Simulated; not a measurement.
# La: a relaxation

This session takes La and sets out to relax the bulk.

Computed with an electronic-structure code (DFT PBE, scalar-relativistic, plane waves, PAW, unless a step's input says otherwise).

2 further runs of the same task are left out: 1 that didn't finish, 1 set aside as unsound or not needed.

**What was measured.**

From “In situ and real-time monitoring of structure formation during non-reactive sputter deposition of lanthanum and reactive sputter deposition of lanthanum nitride”, 2018, pmc:6068614, for a bulk crystal of La: lattice constant a 3.772 Å.

The runs below are set against these values where they give the same quantity.

**1. The structure to begin with**

The structure is hexagonal, space group P6_3/mmc (No. 194). The conventional cell has a = 3.770 Å, b = 3.770 Å, c = 12.130 Å, α = 90.00°, β = 90.00°, γ = 120.00°. Around La (site symmetry -3m) lie 12 La at 3.73 to 3.77 Å. La (site symmetry -6m2) has 12 La at 3.73 to 3.77 Å as nearest neighbours.

Coordinates:

```
La
1.0
     3.77000    0.00000    0.00000
    -1.88500    3.26492    0.00000
     0.00000    0.00000   12.13000
La
4
Cartesian
  0.0000 0.0000 0.0000
  0.0000 0.0000 6.0650
  0.0000 2.1766 3.0325
  1.8850 1.0883 9.0975
```

**2. Quick check of gap, pressure and forces**

Contents of input.yaml:

```yaml
crystal:
  lattice:
    - [3.7699997916, 0.0, 0.0]
    - [-1.8849998958, 3.2649155918, 0.0]
    - [0.0, 0.0, 12.1299993295]
  atoms:
    - { symbol: La, position: [0.0, 0.0, 0.0] }
    - { symbol: La, position: [0.0, 0.0, 0.5] }
    - { symbol: La, position: [0.3333333333, 0.6666666667, 0.25] }
    - { symbol: La, position: [0.6666666667, 0.3333333333, 0.75] }
basis:
  ecutwfc: 420
kpoints:
  mp_grid: { grid: [6, 6, 2] }
hamiltonian:
  xc: pbe
scf:
  occupations: { method: gaussian, width: 0.1 }
output:
  forces: true
  stress: true
  eigenvalues: true
```

Command:

```
$ dft run input.yaml --threads 4 --pin off --max-ram 10240MiB --backend cpu --events-out ev --progress --plain --runs-dir out
```

What it wrote, cut to the lines that bear on the results:

```text
[...]
SCF converged after 7 iterations
Free energy (F): -25000.426806 eV
[...]
E sigma→0 (E₀):  -25000.411470 eV
Entropy (-TS):   -0.030672 eV (-7.668 meV/atom)
Fermi energy:    11.000870 eV
[...]
--- Forces (eV/Å), atoms counted from 1 ---
  atom   1  La    -0.00000000    -0.00000000    -0.00000000
  atom   2  La    -0.00000000     0.00000000     0.00000000
  atom   3  La     0.00000000    -0.00000000     0.00000000
  atom   4  La     0.00000000     0.00000000     0.00000000
[...]
--- Stress (GPa, compression-positive) ---
        0.022066       0.000000       0.000000
       -0.000000       0.022066       0.000000
        0.000000       0.000000      -0.000569
  P = ⅓ Tr σ = 0.0145 GPa (0.145 kbar)
--- Band table (eV; the first three rows and the last of 14) ---
  k-point 0: bands = ["-21.9044", "-21.8141", "-21.7937", "-21.7002", "-6.2683", "-5.6180", "-5.6045", "-5.0694", "-5.0694", "-4.9840", "-4.9840", "-4.9680", "-4.9680", "-4.8800", "-4.8800", "-4.8638", "7.7557", "9.0784", "9.0929", "9.2270", "11.4572", "11.5804", "12.1902", "12.1987", [...]
[...]
```

Run time: 1.1 s. Hardware: 4 threads of Arm Neoverse V2, shared host; peak memory 0.46 GiB.

The probe gives pressure 0.0 GPa, largest force 0.00 eV/Å, gap on this mesh none (metal). By this gap the next run takes a mesh of 15×15×4.

**3. The relaxation**

Edit input.yaml of step 2 so:

```diff
@@ -13,3 +13,3 @@
 kpoints:
-  mp_grid: { grid: [6, 6, 2] }
+  mp_grid: { grid: [15, 15, 4] }
 hamiltonian:
@@ -22 +22,10 @@
   eigenvalues: true
+  write_density: true
+  write_potential: true
+  elf: true
+  volumetric_format: npy
+relax:
+  adjacent_minimum: "off"
+  f_tol: 0.005
+  max_steps: 80
+  cell: { stress_tol: 0.05 }
```

Command:

```
$ dft run input.yaml --threads 4 --pin off --max-ram 10240MiB --backend cpu --events-out ev --progress --plain --runs-dir out
```

What it wrote:

```text
Warning: RAYON_NUM_THREADS=4 ignored (pool sized by the plan → 4); use --threads N
Engine: dft, aarch64-unknown-linux-gnu
Pseudopotentials: kind: paw
Pseudopotential: La, paw, valence charge 11, recommended cutoff 420 eV (normal), La.paw
Functional definition: PBE
  parameter kappa = 0.804
  parameter beta = 0.06672455060314922
  exchange = pbe_x(kappa = kappa, mu = beta*pi^2/3)
  correlation = pbe_c(beta = beta)
Crystal: 4 atoms, lattice volume = 149.305 Å³
Basis set: ecut = 420 eV, 2909 PW (Γ), exchange–correlation on 54×54×180 points (8 copies of the dense FFT grid, shifted against one another)
Bands: 27, of which v1, the nominal top of the filled ones, is band 22 counted from 1 (21 counted from 0)
Symmetry: 24 space group operations
Space group: P63/mmc (ITA 194), of the structure as read, at distance tolerance 5.3e-5 Å
k-points: 81 of 900
Non-local potential: La, projectors of the file, l = 0: 3, l = 1: 2, l = 2: 2, l = 3: 3
PAW form: soft (Blöchl's): semilocal exchange-correlation on the pseudo side does not see the compensation charge
PAW one-centre angular grid: La, 590 points (default); XC on 64 Gauss nodes
Initial density: superposition of atomic densities (neutral atoms: chi_scale 0, normalization atom), corrected by the library's trained network
Initial wavefunctions: pseudopotential atomic-orbital guess
Functional: x = pbe(κ = 0.804, μ = 0.2195149727645171), c = pbe(β = 0.06672455060314922)
SCF iter   1: F=—  HF=-25000.397989 eV  |F-HF|=—  |Δ(HF+E_count)|=         —  Δρ=3.26e-3  dr2=1.55e-2  ethr=1.77e-3  ⟨swp⟩=6.6  Hψ=10931  notcnv=0
preconditioner: auto → Kerker (q_TF=auto, 2.226 Å⁻¹)  [metal: Δε(μ)=0.011 eV  Ē_g=11.958 eV  σ=0.100 eV  W_gap=0.06  n_scr=38 (ndim 8)  ℏωp=18.2 eV  f_vac=0.000  D(μ)=6.84/eV (n_scr^D=64)]
SCF iter   2: F=—  HF=-25000.398456 eV  |F-HF|=—  |Δ(HF+E_count)|=   4.67e-4  Δρ=2.02e-3  dr2=6.50e-3  ethr=3.53e-5  ⟨swp⟩=2.3  Hψ=4467  notcnv=0  defer=4
SCF iter   3: F=—  HF=-25000.399528 eV  |F-HF|=—  |Δ(HF+E_count)|=   1.07e-3  Δρ=3.48e-4  dr2=2.12e-4  ethr=1.48e-5  ⟨swp⟩=2.5  Hψ=3688  notcnv=0  defer=4
SCF iter   4: F=—  HF=-25000.399512 eV  |F-HF|=—  |Δ(HF+E_count)|=   1.60e-5  Δρ=7.76e-5  dr2=6.18e-6  ethr=4.82e-7  ⟨swp⟩=2.1  Hψ=3588  notcnv=0  defer=4
SCF iter   5: F=—  HF=-25000.399558 eV  |F-HF|=—  |Δ(HF+E_count)|=   4.68e-5  Δρ=2.61e-5  dr2=8.60e-7  ethr=1.40e-8  ⟨swp⟩=2.5  Hψ=3685  notcnv=0  defer=7
SCF iter   6: F=-25000.399559 eV  HF=-25000.399559 eV  |F-HF|=2.98e-8  |Δ(HF+E_count)|=   4.44e-7  Δρ=5.65e-6  dr2=7.65e-8  ethr=2.27e-10  ⟨swp⟩=13.5  Hψ=20079  notcnv=0
SCF 1 converged in 6 iterations: F = -25000.399559 eV  dr2 = 7.65e-8
relax step   1: F+E_penalty+E_count = -25000.39955885 eV  Δ(F+E_penalty+E_count) = +0.000e0 eV  max|allowed force component| = 3.701e-17 eV/Å  Δτ_max = 0.0000 Å  P = -0.123 GPa  Ω = 149.305 Å³  (6 SCF iters, dr2 threshold 1.00e-7 eV, accepted)
Crystal: 4 atoms, lattice volume = 148.779 Å³
Initial density: handed on by an earlier stage of this run
Initial wavefunctions: those handed on with the density
iter 1 solved again at ethr=1.11e-7 eV; its pass at ethr=3.10e-3 eV (dr2=4.90e-5 eV) is discarded
SCF iter   1: F=—  HF=-25000.400011 eV  |F-HF|=—  |Δ(HF+E_count)|=         —  Δρ=1.79e-4  dr2=5.90e-5  ethr=1.11e-7  ⟨swp⟩=3.8  Hψ=16633  notcnv=0
preconditioner: auto → Kerker (q_TF=auto, 2.227 Å⁻¹)  [metal: Δε(μ)=0.012 eV  Ē_g=11.956 eV  σ=0.100 eV  W_gap=0.07  n_scr=38 (ndim 8)  ℏωp=18.3 eV  f_vac=0.000  D(μ)=6.82/eV (n_scr^D=64)]
SCF iter   2: F=—  HF=-25000.400040 eV  |F-HF|=—  |Δ(HF+E_count)|=   2.96e-5  Δρ=9.86e-5  dr2=1.82e-5  ethr=1.11e-7  ⟨swp⟩=1.8  Hψ=2385  notcnv=0
SCF iter   3: F=—  HF=-25000.400035 eV  |F-HF|=—  |Δ(HF+E_count)|=   5.36e-6  Δρ=1.48e-5  dr2=5.01e-7  ethr=4.14e-8  ⟨swp⟩=2.9  Hψ=4172  notcnv=0
SCF iter   4: F=-25000.400035 eV  HF=-25000.400035 eV  |F-HF|=4.45e-8  |Δ(HF+E_count)|=   3.26e-8  Δρ=3.97e-6  dr2=6.39e-8  ethr=3.43e-10  ⟨swp⟩=13.1  Hψ=19198  notcnv=0
SCF 2 converged in 4 iterations: F = -25000.400035 eV  dr2 = 6.39e-8
relax step   2: F+E_penalty+E_count = -25000.40003484 eV  Δ(F+E_penalty+E_count) = -4.760e-4 eV  max|allowed force component| = 6.476e-17 eV/Å  Δτ_max = 0.0000 Å  P = -0.036 GPa  Ω = 148.779 Å³  energy of the carried Pulay correction = +1.162e-5 eV  (4 SCF iters, dr2 threshold 1.51e-7 eV, accepted)
Crystal: 4 atoms, lattice volume = 148.557 Å³
iter 1 solved again at ethr=2.50e-8 eV; its pass at ethr=3.10e-3 eV (dr2=1.10e-5 eV) is discarded
SCF iter   1: F=—  HF=-25000.400056 eV  |F-HF|=—  |Δ(HF+E_count)|=         —  Δρ=8.50e-5  dr2=1.37e-5  ethr=2.50e-8  ⟨swp⟩=4.1  Hψ=16606  notcnv=0
preconditioner: auto → Kerker (q_TF=auto, 2.228 Å⁻¹)  [metal: Δε(μ)=0.010 eV  Ē_g=11.956 eV  σ=0.100 eV  W_gap=0.05  n_scr=38 (ndim 8)  ℏωp=18.3 eV  f_vac=0.000  D(μ)=6.80/eV (n_scr^D=64)]
SCF iter   2: F=—  HF=-25000.400095 eV  |F-HF|=—  |Δ(HF+E_count)|=   3.93e-5  Δρ=4.89e-5  dr2=4.74e-6  ethr=2.50e-8  ⟨swp⟩=1.5  Hψ=2335  notcnv=0
SCF iter   3: F=—  HF=-25000.400094 eV  |F-HF|=—  |Δ(HF+E_count)|=   1.28e-6  Δρ=7.09e-6  dr2=1.12e-7  ethr=1.08e-8  ⟨swp⟩=2.9  Hψ=4153  notcnv=0
SCF iter   4: F=-25000.400094 eV  HF=-25000.400094 eV  |F-HF|=5.24e-9  |Δ(HF+E_count)|=   7.00e-9  Δρ=1.59e-6  dr2=8.79e-9  ethr=3.66e-11  ⟨swp⟩=11.7  Hψ=18092  notcnv=0
SCF 3 converged in 4 iterations: F = -25000.400094 eV  dr2 = 8.79e-9
relax step   3: F+E_penalty+E_count = -25000.40009375 eV  Δ(F+E_penalty+E_count) = -5.891e-5 eV  max|allowed force component| = 5.898e-17 eV/Å  Δτ_max = 0.0000 Å  P = +0.000 GPa  Ω = 148.557 Å³  energy of the carried Pulay correction = +1.653e-5 eV  (4 SCF iters, dr2 threshold 1.61e-8 eV, accepted)
Basis set: ecut = 420 eV, 2909 PW (Γ), exchange–correlation on 54×54×162 points (8 copies of the dense FFT grid, shifted against one another)
Initial wavefunctions: pseudopotential atomic-orbital guess (no wavefunctions were taken with the density)
iter 1 solved again at ethr=2.31e-7 eV; its pass at ethr=3.10e-3 eV (dr2=1.02e-4 eV) is discarded
SCF iter   1: F=—  HF=-25000.400035 eV  |F-HF|=—  |Δ(HF+E_count)|=         —  Δρ=3.05e-6  dr2=2.46e-8  ethr=2.31e-7  ⟨swp⟩=5.2  Hψ=18476  notcnv=0
eigensolver tolerance schedule: the retry pair's looser diagonalisation over-reported the residual by 4122.62 of it (diagonalisation noise at 0.44 of the residual, at the tolerance the schedule requests for it); recorded, not acted on — ethr = c·dr2/N_el stays at c = 1.0e-1
preconditioner: auto → Kerker (q_TF=auto, 2.228 Å⁻¹)  [metal: Δε(μ)=0.009 eV  Ē_g=11.956 eV  σ=0.100 eV  W_gap=0.05  n_scr=38 (ndim 8)  ℏωp=18.3 eV  f_vac=0.000  D(μ)=6.80/eV (n_scr^D=64)]
SCF iter   2: F=—  HF=-25000.400077 eV  |F-HF|=—  |Δ(HF+E_count)|=   4.23e-5  Δρ=1.30e-6  dr2=2.08e-9  ethr=5.60e-11  ⟨swp⟩=3.1  Hψ=4693  notcnv=0
SCF iter   3: F=—  HF=-25000.400077 eV  |F-HF|=—  |Δ(HF+E_count)|=  4.11e-10  Δρ=7.98e-7  dr2=8.92e-10  ethr=4.73e-12  ⟨swp⟩=1.9  Hψ=2719  notcnv=0
SCF iter   4: F=-25000.400077 eV  HF=-25000.400077 eV  |F-HF|=1.09e-11  |Δ(HF+E_count)|=  1.78e-10  Δρ=1.36e-7  dr2=1.40e-11  ethr=1.00e-12  ⟨swp⟩=6.2  Hψ=14060  notcnv=0
SCF 4 converged in 4 iterations: F = -25000.400077 eV  dr2 = 1.40e-11
relax step   4: F+E_penalty+E_count = -25000.40007720 eV  Δ(F+E_penalty+E_count) = +1.655e-5 eV  max|allowed force component| = 6.476e-17 eV/Å  Δτ_max = 0.0000 Å  P = +0.000 GPa  Ω = 148.557 Å³  stress off target by 1.22e-3 GPa  SCF on the basis re-selected at this cell (its energy is not comparable with the rows above)  (4 SCF iters)
basis re-selected at this cell: Δ(F+E_penalty+E_count) = +1.655e-5 eV, ΔP = +0.000 GPa vs the last step (what re-selecting the basis moved, of the pressure what is left beyond the Pulay correction that the steps carried, after the strain that the cell walked since its last selection, with what the two solves' SCF thresholds leave and, on support functions, any second-order correction that the steps lacked; it is no measure of the basis error at this ecutwfc). The dense FFT grid was sized anew with the basis: this SCF ran on 27×27×81 points, the steps before it on 27×27×90, so part of this shift can come from that change (see relax.cell in the input reference). This SCF's stress stands 1.22e-3 GPa from its target on what of the cell is left free (relax.cell.stress_tol is 5.00e-2 GPa) and its largest allowed force component is 6.48e-17 eV/Å (relax.f_tol is 5.00e-3 eV/Å): within both
SCF converged after 4 iterations
Free energy (F): -25000.400077 eV
Harris-Foulkes:  -25000.400077 eV  (|F-HF|=1.09e-11)
Internal energy: -25000.366059 eV  (E = F + TS)
E sigma→0 (E₀):  -25000.383068 eV
Entropy (-TS):   -0.034018 eV (-8.505 meV/atom)
Fermi energy:    11.044618 eV
--- Per-component energies (eV) ---
  E_band       = -181.306050
  E_kinetic    = 771.595257
  E_local      = -1336.996461  (includes V_loc(G=0)·N_el)
  E_nonlocal   = 378.377452
  E_hartree    = 423.226855
  E_xc         = -556.959609
  E_vxc        = -589.813949  (∫ρ·V_xc dr)
  E_paw        = -21663.153583  (= ΣΔE_a)
  E_vpaw       = -250.922055  (= ΣTr[D̂ρ^β])
  E_aug_tail   = -0.000001  (compensation charges beyond the density's cutoff)
  E_ewald      = -3016.455969
  E_smearing   = -0.034018  (= −TS)
  E_closure    = -0.000000  (closes the sum)
  Σ components = -25000.400077   (vs F -25000.400077, Δ=0.00e0)
--- Forces (eV/Å), atoms counted from 1 ---
  atom   1  La     0.00000000     0.00000000    -0.00000000
  atom   2  La     0.00000000     0.00000000     0.00000000
  atom   3  La    -0.00000000    -0.00000000    -0.00000000
  atom   4  La     0.00000000     0.00000000     0.00000000
  max |Σ_I F_I| component: 1.58e-30 eV/Å
--- Stress (GPa, compression-positive) ---
        0.000039      -0.000000      -0.000000
        0.000000       0.000039       0.000000
       -0.000000       0.000000       0.001221
  P = ⅓ Tr σ = 0.0004 GPa (0.004 kbar)
--- Band table (eV; the first three rows and the last of 81) ---
  k-point 0: bands = ["-21.8328", "-21.7296", "-21.7291", "-21.6224", "-6.2071", "-5.5377", "-5.5344", "-5.0010", "-5.0010", "-4.9078", "-4.9078", "-4.9015", "-4.9015", "-4.8056", "-4.8056", "-4.7714", "7.8236", "9.1571", "9.1612", "9.2779", "11.5289", "11.6622", "12.2629", "12.2761", "12.2761", "12.2787", "12.3486"]
  k-point 1: bands = ["-21.8250", "-21.7693", "-21.6888", "-21.6307", "-6.1586", "-5.8019", "-5.2567", "-4.9937", "-4.9937", "-4.9419", "-4.9419", "-4.8670", "-4.8670", "-4.8339", "-4.8132", "-4.8132", "7.9458", "8.7456", "9.3019", "9.3509", "11.6000", "11.8836", "12.0635", "12.2940", "12.2940", "12.3517", "12.3517"]
  k-point 2: bands = ["-21.8028", "-21.8028", "-21.6541", "-21.6541", "-6.0182", "-6.0182", "-5.0076", "-5.0076", "-4.9731", "-4.9731", "-4.9731", "-4.9731", "-4.8349", "-4.8349", "-4.8349", "-4.8349", "8.2839", "8.2839", "9.3525", "9.3525", "11.8148", "11.8148", "12.2310", "12.2310", "12.3325", "12.3325", "12.3325"]
  k-point 80: bands = ["-21.5919", "-21.5919", "-21.5911", "-21.5911", "-5.8783", "-5.8783", "-5.8094", "-5.8094", "-5.6280", "-5.6280", "-5.5614", "-5.5614", "-5.1422", "-5.1422", "-5.1253", "-5.1253", "9.9557", "9.9557", "10.6804", "10.6804", "11.0131", "11.0131", "11.0168", "11.0168", "11.9021", "11.9021", "11.9226"]
--- Relaxed structure (3 steps of the walk, 3 accepted, 1 SCFs on fresh bases) ---
  F+E_penalty+E_count = -25000.40007720 eV   max|allowed force component| = 6.476e-17 eV/Å   (the final SCF, on the basis selected at the relaxed cell)
  cell:  # Å, volume = 148.5573 Å³
    - [3.768788382817857, 0.0, 0.0]
    - [-1.8843941914089286, 3.2638664810079367, 0.0]
    - [0.0, 0.0, 12.077022905303963]
  atoms:
    - { symbol: La, position: [-3.6819608430997696e-34, 7.768604366730978e-35, -1.2404227965563696e-36] }
    - { symbol: La, position: [-3.7257885571428422e-34, 7.889817229253833e-35, 0.5] }
    - { symbol: La, position: [0.3333333333333333, 0.6666666666666667, 0.25] }
    - { symbol: La, position: [0.6666666666666667, 0.3333333333333333, 0.75] }
```

Run time: 22 s. Hardware: 4 threads of Arm Neoverse V2, shared host; peak memory 0.64 GiB.

The steps of the relaxation:

```
step  energy from step 1 (eV/cell)  largest force component (eV/Å)  pressure (GPa)  volume (Å³)
   1                        0.0000                          0.0000           -0.12       149.30
   2                       -0.0005                          0.0000           -0.04       148.78
   3                       -0.0005                          0.0000            0.00       148.56
   4                       -0.0005                          0.0000            0.00       148.56
```

Step 1 is the start. Step 4 repeats the geometry before it on a plane-wave basis chosen anew for that cell, so its energy need not be comparable with the rows above.

|  | before | after | change |
| --- | --- | --- | --- |
| a (Å) | 3.770 | 3.769 | 0.0 % |
| b (Å) | 3.770 | 3.769 | 0.0 % |
| c (Å) | 12.130 | 12.077 | -0.4 % |
| volume (Å³/atom) | 37.33 | 37.14 | -0.5 % |
| shortest distance (Å) | 3.733 | 3.722 | -0.3 % |
| space group (0.01 Å) | P6_3/mmc | P6_3/mmc | same |

The run keeps the 24 symmetry operations of the start, so it could not have lowered the symmetry.

Density in a lattice plane of the grid's cell (edges 3.77 and 12.08 Å, at 0.000 of the third edge), which holds La.

Ten even steps from ' ' (0.08 e/Å³) to '@' (1.67 e/Å³):
```
@@%%::      ::%%
....          ..
                
        ..      
      ..::..    
        ..      
                
::..          ..
@@%%::      ::%%
##@@++      ++@@
@@%%::      ::%%
::..          ..
                
        ..      
      ..::..    
        ..      
                
....          ..
@@%%::      ::%%
##@@++      ++@@
```
Columns run along the first of these edges and rows up along the second, over one cell in 8 and 20 even steps from the bottom left corner. Atoms in the plane (fractional): La at (1.00, 1.00), La at (1.00, 0.50).

ELF in the same plane.

Values, 12 rows by 6 columns:
```
0.77 0.51 0.16 0.31 0.16 0.51
0.45 0.28 0.15 0.19 0.15 0.28
0.52 0.22 0.38 0.66 0.39 0.22
0.45 0.28 0.15 0.19 0.15 0.28
0.75 0.50 0.17 0.31 0.17 0.50
0.01 0.76 0.40 0.13 0.40 0.76
0.75 0.50 0.17 0.31 0.17 0.50
0.45 0.28 0.15 0.19 0.15 0.28
0.52 0.22 0.39 0.66 0.38 0.22
0.45 0.28 0.15 0.19 0.15 0.28
0.77 0.51 0.16 0.31 0.16 0.51
0.03 0.76 0.41 0.13 0.41 0.76
```
Columns run along the first of these edges and rows up along the second, over one cell in 6 and 12 even steps from the bottom left corner. Atoms in the plane (fractional): La at (1.00, 1.00), La at (1.00, 0.50).

Both are smooth fields of the valence electrons: close to the nuclei they are not physical.

Outside the cores ELF peaks at 0.69 between the atoms, 2.6 Å from La.

**4. Changing settings: mp_grid.grid [10, 10, 3], lower_state_search off**

Edit input.yaml of step 3 so:

```diff
@@ -13,3 +13,3 @@
 kpoints:
-  mp_grid: { grid: [15, 15, 4] }
+  mp_grid: { grid: [10, 10, 3] }
 hamiltonian:
@@ -18,10 +18,7 @@
   occupations: { method: gaussian, width: 0.1 }
+  lower_state_search: "off"
 output:
   forces: true
+  eigenvalues: true
   stress: true
-  eigenvalues: true
-  write_density: true
-  write_potential: true
-  elf: true
-  volumetric_format: npy
 relax:
```

Command:

```
$ dft run input.yaml --threads 4 --pin off --max-ram 10240MiB --backend cpu --events-out ev --progress --plain --runs-dir out
```

What it wrote, cut to the lines that bear on the results:

```text
Warning: RAYON_NUM_THREADS=4 ignored (pool sized by the plan → 4); use --threads N
[...]
[... 3 set-up lines as earlier in the session ...]
[...]
Crystal: 4 atoms, lattice volume = 149.305 Å³
Basis set: ecut = 420 eV, 2909 PW (Γ), exchange–correlation on 54×54×180 points (8 copies of the dense FFT grid, shifted against one another)
Bands: 27, of which v1, the nominal top of the filled ones, is band 22 counted from 1 (21 counted from 0)
[... 2 set-up lines as earlier in the session ...]
k-points: 28 of 300
[...]
SCF iter   1: F=—  HF=-25000.397050 eV  |F-HF|=—  |Δ(HF+E_count)|=         —  Δρ=3.16e-3  dr2=1.62e-2  ethr=1.77e-3  ⟨swp⟩=6.8  Hψ=3790  notcnv=0
[...]
--- Stress (GPa, compression-positive) ---
       -0.001343      -0.000000       0.000000
        0.000000      -0.001343       0.000000
        0.000000       0.000000      -0.000812
  P = ⅓ Tr σ = -0.0012 GPa (-0.012 kbar)
--- Band table (eV; the first three rows and the last of 28) ---
[... band rows left out ...]
[...]
--- Relaxed structure (3 steps of the walk, 3 accepted, 1 SCFs on fresh bases) ---
  F+E_penalty+E_count = -25000.39918258 eV   max|allowed force component| = 9.252e-18 eV/Å   (the final SCF, on the basis selected at the relaxed cell)
  cell:  # Å, volume = 149.1226 Å³
    - [3.7753346331088675, 0.0, 0.0]
    - [-1.8876673165544338, 3.2695357000594827, 0.0]
    - [0.0, 0.0, 12.080969678500319]
  atoms:
    - { symbol: La, position: [-3.2505936738309887e-34, 1.6006818566186712e-34, -9.109354912210842e-38] }
    - { symbol: La, position: [-3.2976632694373886e-34, 1.6129711607001965e-34, 0.5000000000000001] }
    - { symbol: La, position: [0.33333333333333337, 0.6666666666666669, 0.25000000000000006] }
    - { symbol: La, position: [0.666666666666667, 0.33333333333333337, 0.75] }
```

Wall time 7.3 s (4 threads of Arm Neoverse V2, shared host); peak memory 0.49 GiB.

```csv
run,ending,energy change,pressure (GPa),gap (eV),force (eV/Å),cycles,time
step 3,converged,0,0.0,0.00,0.00,-,22 s
variant,converged,+0.2 meV/atom,0.0,0.00,0.00,-,7.3 s
```

Changing the k-point mesh and search for lower states moves the energy by +0.2 meV/atom, and the final volume goes from 148.56 to 149.12 Å³.

**5. Summary of results**

| quantity | value |
| --- | --- |
| bulk: relaxed cell | a = 3.769 Å, b = 3.769 Å, c = 12.077 Å, α = 90.00°, β = 90.00°, γ = 120.00° |
| bulk: space group (0.01 Å) | P6_3/mmc (No. 194) |
| bulk: volume | 37.14 Å³/atom |

In words: The bulk cell shrank by 0.5 % in volume on relaxing. A measured lattice constant a of La is 3.772 Å (quoted in “In situ and real-time monitoring of structure formation during non-reactive sputter deposition of lanthanum and reactive sputter deposition of lanthanum nitride”, 2018, pmc:6068614); the calculated 3.769 Å misses it by -0.1 %. That is the cell relaxed with PBE, without thermal expansion or zero-point motion. Spin-orbit coupling is left out for La.
